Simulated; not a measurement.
Single points with PBE, PAW, spin-restricted, at the geometries given.

Question: Rank them by formation energy per atom at these unrelaxed geometries, against the elements' usual phases, most negative first.
A.
BaAg2Se2 (420 eV, 7×7×4 mesh on the cell that ran, as a rule the primitive one, fermi-dirac 0.1 eV)
Space group P-3m1 (No. 164). a = 4.467 Å, b = 4.467 Å, c = 7.327 Å, α = 90.00°, β = 90.00°, γ = 120.00°
| atom | site | symmetry | x | y | z |
| --- | --- | --- | --- | --- | --- |
| Ba | 1a | -3m. | 0.0000 | 0.0000 | 0.0000 |
| Ag | 2d | 3m. | 0.3333 | 0.6667 | 0.6225 |
| Se | 2d | 3m. | 0.3333 | 0.6667 | 0.2529 |
B.
AgBr (420 eV, 10×10×10 mesh on the cell that ran, as a rule the primitive one, fermi-dirac 0.1 eV)
Space group Fm-3m (No. 225). a = 5.727 Å, b = 5.727 Å, c = 5.727 Å, α = 90.00°, β = 90.00°, γ = 90.00°
| atom | site | symmetry | x | y | z |
| --- | --- | --- | --- | --- | --- |
| Br | 4b | m-3m | 0.5000 | 0.0000 | 0.0000 |
| Ag | 4a | m-3m | 0.0000 | 0.0000 | 0.0000 |
C.
LaSb (420 eV, 9×9×9 mesh on the cell that ran, as a rule the primitive one, fermi-dirac 0.1 eV)
```
La Sb
1.0
     0.00000    3.25627    3.25627
     3.25627    0.00000    3.25627
     3.25627    3.25627    0.00000
La Sb
1 1
Cartesian
  0.0000 0.0000 0.0000
  3.2563 3.2563 3.2563
```

Answer: C (-1.27 eV), A (-0.88 eV), B (-0.30 eV).

Origins: AgBr, a database entry at a rescaled volume; BaAg2Se2, a known structure type with other elements, at an estimated volume; LaSb, a database entry at a rescaled volume.

Time and hardware: 3 timed runs behind this (inputs of 2 to 5 atoms) needed 11 to 53 s of wall time each, on one thread (processor not recorded). The program was a development build.
